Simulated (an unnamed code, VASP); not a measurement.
## Cross-check of Al31O48 (V_Al) between VASP and the unnamed code

One calculation is typed for both programs; each brings its own data sets. How far apart do they land? The cell is taken from a series of runs on this material, whose earlier steps may have relaxed, scaled, displaced or heated it; both programs get it as it stands.

Program: the unnamed code. Level of theory: plane waves, with VASP 6.6.1 beside it; r2SCAN. Results are calculated unless marked as measured.

### Step 1. Starting point

The cell holds 79 atoms: 31 Al and 48 O. Cell: a = 10.280 Å, b = 10.280 Å, c = 10.280 Å, α = 55.3°, β = 55.3°, γ = 55.3°. It derives from Al2O3 (Al2O3 (R-3c)). Nearest the centre at fractional (0.426, 0.426, 0.426): O60 at 2.01 Å, O43 at 2.01 Å, O45 at 2.02 Å, O41 at 2.11 Å, O58 at 2.12 Å, O44 at 2.12 Å, Al1 at 2.46 Å, Al22 at 2.66 Å. The cell carries charge −2.

As a file:

```xyz
79
Lattice="4.7739 2.7562 8.6765 -4.7739 2.7562 8.6765 0.0000 -5.5124 8.6765" Properties=species:S:1:pos:R:3 pbc="T T T"
Al   -0.0010    0.0008    8.6313
Al   -0.0007    0.0010    1.9291
Al   -0.0010    0.0007    4.5782
Al   -0.0024   -2.7396   12.7571
Al   -0.0127   -2.7701   15.4359
Al    0.0085   -2.7433    6.2747
Al   -0.0073   -2.7637    8.9074
Al   -2.3726    1.3730   12.7564
Al   -2.3949    1.3966   15.4355
Al   -2.3824    1.3649    6.2745
Al   -2.3919    1.3887    8.9075
Al   -2.3799   -1.3702   17.1199
Al   -2.3647   -1.3652   19.7615
Al   -2.2705   -1.2984   10.6107
Al   -2.3789   -1.3890   13.2544
Al    2.3728    1.3687   12.7564
Al    2.4047    1.3764   15.4355
Al    2.3710    1.3814    6.2746
Al    2.3965    1.3776    8.9075
Al    2.3758   -1.3737   17.1199
Al    2.3644   -1.3637   19.7612
Al    2.2586   -1.3142   10.6114
Al    2.3925   -1.3629   13.2538
Al    0.0011    2.7465   17.1199
Al   -0.0021    2.7314   19.7615
Al    0.0080    2.6152   10.6115
Al   -0.0164    2.7552   13.2537
Al   -0.0008    0.0009   21.4583
Al   -0.0010    0.0009   24.1060
Al   -0.0008    0.0009   14.9355
Al   -0.0011    0.0008   17.6333
O     0.9292   -1.3734    5.4156
O     1.6566    0.1232    7.5873
O    -1.6562   -0.1173    5.4156
O     0.7241    1.4935    5.4157
O    -0.7238   -1.4957    7.5872
O    -0.9357    1.3752    7.5872
O     0.9249   -4.1448    9.7538
O     1.6518   -2.6518   11.9333
O    -1.6639   -2.8718    9.7582
O     0.7649   -1.3446    9.6488
O    -0.7393   -4.2561   11.9306
O    -1.0225   -1.4930   11.9748
O    -1.5491    0.0102    9.6489
O    -0.7836    1.6318   11.9751
O    -4.0541    1.2720    9.7539
O    -1.6573    2.8775    9.7581
O    -3.1242   -0.1039   11.9331
O    -3.3185    2.7691   11.9306
O    -1.4733   -2.7663   14.1367
O    -0.7268   -1.2630   16.2740
O    -4.0410   -1.4914   14.1080
O    -1.6559    0.1196   14.1003
O    -3.1268   -2.8641   16.2760
O    -3.2973   -0.0290   16.2257
O     3.3185   -0.0029    9.7583
O     4.0550    1.4901   11.9306
O     0.7812    1.3369    9.6488
O     3.1266    2.8755    9.7539
O     1.8030   -0.1374   11.9752
O     1.4701    2.7582   11.9331
O     3.3116   -2.7518   14.1080
O     4.0431   -1.2736   16.2760
O     0.7239   -1.4918   14.1002
O     3.1320    0.1096   14.1370
O     1.6731   -2.8388   16.2258
O     1.4565    0.0043   16.2740
O     0.9293    1.3749   14.1003
O     1.6212    2.8706   16.2256
O    -1.6614    2.6599   14.1369
O     0.7268    4.2461   14.1077
O    -0.7326    1.2614   16.2740
O    -0.9192    4.1405   16.2761
O     0.9178   -1.3936   18.4449
O     1.6284    0.0964   20.6167
O    -1.6680   -0.0973   18.4450
O     0.7474    1.4938   18.4448
O    -0.7323   -1.4569   20.6168
O    -0.8969    1.3636   20.6172
```

### Step 2. The unnamed code: single point, r2SCAN

The unnamed code runs on its default PAW (the set named soft_2) files.

With cell and atoms fixed, the geometry can't cause a difference; cores, projectors, grids and the points listed under the comparison can.

input.yaml

```yaml
crystal:
  checkpoint: "../qm2_M1.relax.run"
  host: checkpoint
total_charge: -2
basis:
  ecutwfc: 500
  xc_grid: 2
hamiltonian:
  xc: r2scan
kpoints:
  mp_grid: { grid: [1, 1, 1], shift: [0.25, 0.25, 0.25] }
magnetization:
  spin_polarized: true
  initial_magnetization: 1
  spin_locking: { lock_magnetization: hard }
scf:
  occupations: { method: fermi_dirac, width: 0.01 }
  max_iter: 60
output:
  forces: true
  eigenvalues: true
  charged_corrections:
    epsilon: [3.3, 3.3, 3.26]
    static_epsilon: [9.72, 9.72, 11.81]
    defect_position: [0.426048, 0.426048, 0.426048]
  eigenstates: { localisation: true }
  populations: true
  efg: {}
  band_densities: [{ bands: [v1, v1] }, { bands: [c1, c1] }]
  write_density: true
  write_potential: true
  volumetric_format: npy
checkpoint:
  write: "../qm2_M1.r2scan.run"
  compress: false
  write_wavefunctions: false
  write_every: 100000
```

Launch:

```
dft run input.yaml --threads 8 --pin off --max-ram 22609MiB --backend cpu --events-out ev --progress --plain --runs-dir out
```

Numbers of over 12 decimals in the logs are rounded to 6 here.

Log:

```text
Warning: This run holds its total moment fixed (magnetization.spin_locking.lock_magnetization: hard) and mixes its density by anderson or broyden (scf.mixing.algorithm, typed or taken by auto). Slabs with a fixed moment have converged under broyden above another state at the same moment, at the default mixing steps and at smaller ones, and under scf.lower_state_search: standard, light or off a state that such a mixer [...]
crystal.checkpoint: the structure is that of <dir>, a `relax` run, at its step 6: its result, under pbesol at a charge of -2 e; 79 atoms read, 3 with a starting moment; this deck's functional is r2scan; this run starts in the magnetic order that was found there; no density is read with it (checkpoint.read); crystal.structure_sha256 for this input is
Engine: dft, aarch64-unknown-linux-gnu
Pseudopotentials: kind: paw
Pseudopotential: Al, paw, valence charge 3, recommended cutoff 500 eV (meta_gga), Al.paw
Pseudopotential: O, paw, valence charge 6, recommended cutoff 500 eV (meta_gga), O.paw
Functional definition: r2SCAN
  parameter k0 = 0.174
  parameter k1 = 0.065
  parameter a1 = 4.9479
  exchange = r2scan_x(k0 = k0, k1 = k1, a1 = a1)
  correlation = r2scan_c
Crystal: 79 atoms, lattice volume = 684.980 Å³
Basis set: ecut = 500 eV, 17407 PW (Γ), exchange–correlation on 150×150×150 points (8 copies of the dense FFT grid, shifted against one another)
Bands: 271, of which v1, the nominal top of the filled ones, is band 192 counted from 1 (191 counted from 0)
Symmetry: 1 space group operations
Space group: P1 (ITA 1), of the structure as read, at distance tolerance 8.8e-5 Å
Magnetic group: BNS 1.1 (UNI 1), of the structure as read, at distance tolerance 8.8e-5 Å
k-points: 1
Non-local potential: Al, projectors of the file, l = 0: 2, l = 1: 2, l = 2: 1
Non-local potential: O, projectors of the file, l = 0: 2, l = 1: 2, l = 2: 1
PAW form: soft (Blöchl's): semilocal exchange-correlation on the pseudo side does not see the compensation charge
PAW frozen core: Al, regenerated for the run's functional (the file was generated under x = pbe(κ = 0.804, μ = 0.219515), c = pbe(β = 0.066725))
PAW frozen core: O, regenerated for the run's functional (the file was generated under x = pbe(κ = 0.804, μ = 0.219515), c = pbe(β = 0.066725))
PAW one-centre angular grid: Al, 302 points (default); XC on 160 Gauss nodes
PAW one-centre angular grid: O, 302 points (default); XC on 160 Gauss nodes
Initial density: superposition of atomic densities (chi_scale 0.1, normalization cell, long waves kept (reshape's long-wave potential 0.10 eV rms))
Starting moments: Σ|m| = 1 μB on 3 of 79 sites
Initial wavefunctions: pseudopotential atomic-orbital guess
Functional: x = r2scan, c = r2scan; τ floored in thin density (d = 2e-4 eV/Å³)
SCF iter   1: F=—  HF=-44167.418324 eV  |F-HF|=—  |Δ(HF+E_count)|=         —  Δρ=5.90e-2 (↑5.90e-2 ↓5.90e-2)  dr2=9.31e1  dr2_τ=3.43e0  dr2_m=1.32e-1  M=1.000 μB ∫|m|=1.075 μB  β_m=1.20  ethr=3.10e-3  ⟨swp⟩=6.0  Hψ=2318  notcnv=0  defer=121
preconditioner: auto → Kerker (q_TF=auto, 2.476 Å⁻¹)  [metal: Δε(μ)=0.012 eV  Ē_g=19.493 eV  σ=0.010 eV  W_gap=0.29  n_scr=174 (ndim 8)  ℏωp=27.8 eV  f_vac=0.000  D(μ)=45.78/eV (n_scr^D=488)]
spin=Collinear: Kerker preconditioning applied to the charge; magnetization (m = ρ↑ − ρ↓) channel mixes plain (no charge-response kernel on spin).
SCF iter   2: F=—  HF=-44158.439958 eV  |F-HF|=—  |Δ(HF+E_count)|=    8.98e0  Δρ=3.64e-2 (↑3.59e-2 ↓3.64e-2)  dr2=3.67e1  dr2_τ=2.77e-1  dr2_m=5.35e-2  M=1.000 μB ∫|m|=1.140 μB  β_m=1.20  ethr=3.10e-3  ⟨swp⟩=2.0  Hψ=1005  notcnv=0  defer=146  κ⁻¹=1.0e0(r=1)
preconditioner: auto → Resta (q_TF=auto, 2.476 Å⁻¹)  ε∞=3.1  [insulator: Δε(μ)=0.045 eV  Ē_g=19.198 eV  σ=0.010 eV  W_gap=0.81  n_scr=174 (ndim 8)  ℏωp=27.8 eV  f_vac=0.000  D(μ)=17.30/eV (n_scr^D=118)  ε∞_Penn≈3.1]
spin=Collinear: Resta preconditioning applied to the charge; magnetization (m = ρ↑ − ρ↓) channel mixes plain (no charge-response kernel on spin).
SCF iter   3: F=—  HF=-44156.072796 eV  |F-HF|=—  |Δ(HF+E_count)|=    2.37e0  Δρ=2.56e-2 (↑1.82e-2 ↓2.56e-2)  dr2=7.09e0  dr2_τ=1.93e-1  dr2_m=7.38e-1  M=1.000 μB ∫|m|=1.213 μB  β_m=1.20  ethr=3.10e-3  ⟨swp⟩=4.5  Hψ=1436  notcnv=0  defer=144  κ⁻¹=1.8e-1(r=2)
SCF iter   4: F=—  HF=-44156.307585 eV  |F-HF|=—  |Δ(HF+E_count)|=   2.35e-1  Δρ=1.58e-2 (↑1.44e-2 ↓1.58e-2)  dr2=3.58e0  dr2_τ=7.29e-2  dr2_m=2.66e-2  M=1.000 μB ∫|m|=1.211 μB  β_m=1.20  ethr=1.85e-3  ⟨swp⟩=4.0  Hψ=721  notcnv=0  defer=144  κ⁻¹=2.6e-2(r=3)
[...]
--- Charged-cell corrections in eV (Makov–Payne, q = -2.000 e, ε = [3.300, 3.300, 3.260] of the electrons, [9.720, 9.720, 11.810] with the ions) ---
  F (periodic)     = -44156.191180  (uncorrected; the corrections below are reported, never added to it)
  E_corr1          = +2.865285  (monopole, q²α_M/2ε̄L, of the cell on which ε is isotropic)
  F Makov-Payne    = n/a  (the rows are of the electrons' constant alone; dft place-levels tells what screens the charge)
  no potential alignment in this run, which stands beside a crystal: run the host's input off dft write-host-input, and read the two finished runs by dft place-levels (neither reads a slab, a wire or a sheet, whose cell leaves a vacuum)
--- Band table (eV) ---
  k-point 0 ↑: bands = [... 188 lower, 7.0481, 7.2479, 7.3281, 7.3770, 14.3498, 15.8490, 16.9154, 17.1605, ... 75 higher]
  k-point 0 ↓: bands = [... 188 lower, 7.4312, 7.4412, 7.6963, 7.7353, 14.3622, 15.8613, 16.9224, 17.1641, ... 75 higher]
--- Löwdin populations: 79 sites ---
  site symbol       q [e]    m [muB]
     0     Al      1.6588    -0.0025
     1     Al      1.6631    -0.0006
     2     Al      1.6604    -0.0007
     3      O      6.8461     0.0001
     4      O      6.8453     0.0016
     5      O      6.8461     0.0001
     6      O      6.8461     0.0001
     7      O      6.8453     0.0016
     8      O      6.8453     0.0016
     9     Al      1.6521    -0.0059
    10     Al      1.6597    -0.0006
    11     Al      1.6646    -0.0005
    12     Al      1.6619    -0.0014
    13      O      6.8456     0.0006
    14      O      6.8463     0.0003
    15      O      6.8437     0.0031
    16      O      6.8666     0.0432
    17      O      6.8429     0.0076
    18      O      6.7766     0.2314
    19     Al      1.6521    -0.0057
    20     Al      1.6597    -0.0006
    21     Al      1.6646    -0.0005
    22     Al      1.6619    -0.0014
    23      O      6.8667     0.0429
[...]
71     Al      1.6550    -0.0008
    72     Al      1.6629    -0.0001
    73      O      6.8439     0.0006
    74      O      6.8300     0.0526
    75      O      6.8439     0.0006
    76      O      6.8439     0.0006
    77      O      6.8307     0.0510
    78      O      6.8309     0.0508
  spilling = 0.008337 (of n_electrons = 383.000000)
--- Band densities, each state counted as filled ---
  window                                       electrons  max residual (eV)  cut levels
  bands: [v1, v1]                    1.000000 + 1.000000             2.2e-8           0
  bands: [c1, c1]                    1.000000 + 1.000000             3.8e-5           0
```

Wall time 68 s (8 threads of Arm Neoverse V2, shared host); peak memory 3 GiB.

Reading the cycles: dr2 is the Hartree energy of the density residual (eV), the measure of convergence; HF is the Harris–Foulkes estimate of the energy, which meets the free energy F at convergence.

(Continued in part 2 of 2.)

[Lines on the potential files, build, host, timing and source positions are cut from VASP's logs without a mark.]

[Logs are printed without paths, hosts, clocks, repeated set-up lines and the standing remarks that a program may print on its own settings, such as how far it seeks lower states.]

[Hosts, paths, dates, database ids (printed as entryN), source tags and the programs' standing remarks are cut or masked in the printed files.]

[VASP runs that did not converge can be left out without a line of their own.]
